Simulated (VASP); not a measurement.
Here is a VASP 6.6.1 calculation.

The input INCAR:

```
PREC = Accurate
ENCUT = 600
EDIFF = 1E-7
ISMEAR = 1
SIGMA = 0.1
LREAL = F
LASPH = T
NELM = 80
ALGO = Normal
ISIF = 3
LWAVE = F
LCHARG = F
GGA = PE
IVDW = 12
IBRION = 2
NSW = 90
EDIFFG = -0.005
KPAR = 2
```

KPOINTS

```
regular mesh
0
Gamma
  6 6 12
```

Contents of POSCAR:

```
Sb2Ru                                   
1.0
    5.9654768080     -0.0000000000      0.0000000000
    0.0000000000      6.6735031688      0.0000000000
    0.0000000000      0.0000000000      3.1730678118
  Sb              Ru            
     4     2
Direct
     0.1813760890212991    0.3574102273386451    0.0000000000000000
     0.8186239109787010    0.6425897726613549    0.0000000000000000
     0.6813760890212990    0.1425897726613549    0.5000000000000000
     0.3186239109787009    0.8574102273386451    0.5000000000000000
     0.0000000000000000    0.0000000000000000    0.0000000000000000
     0.5000000000000000    0.5000000000000000    0.5000000000000000
```

Potentials or basis: VASP PAW PBE potentials, release 64 (Sb, Ru_pv).

Run with:

```bash
$ cat potpaw_PBE.64/Sb/POTCAR potpaw_PBE.64/Ru_pv/POTCAR > POTCAR
$ mpirun -np 2 vasp_std > vasp.out
```

(1) Estimate the dispersion energy per atom.

(2) Predict the band gap on the k mesh.

Answers

(1) -0.577 eV.

(2) 0.03 eV, indirect (least direct gap 0.50 eV).

Caveat: spin-orbit coupling is left out, which moves the levels of the heavy elements.

The PBE+D3(BJ) cell relaxation behind this (6 atoms in its input) took 7.9 min on 2 MPI ranks of Intel Xeon Platinum 8259CL (Skylake/Cascade Lake). The host was shared with other jobs.
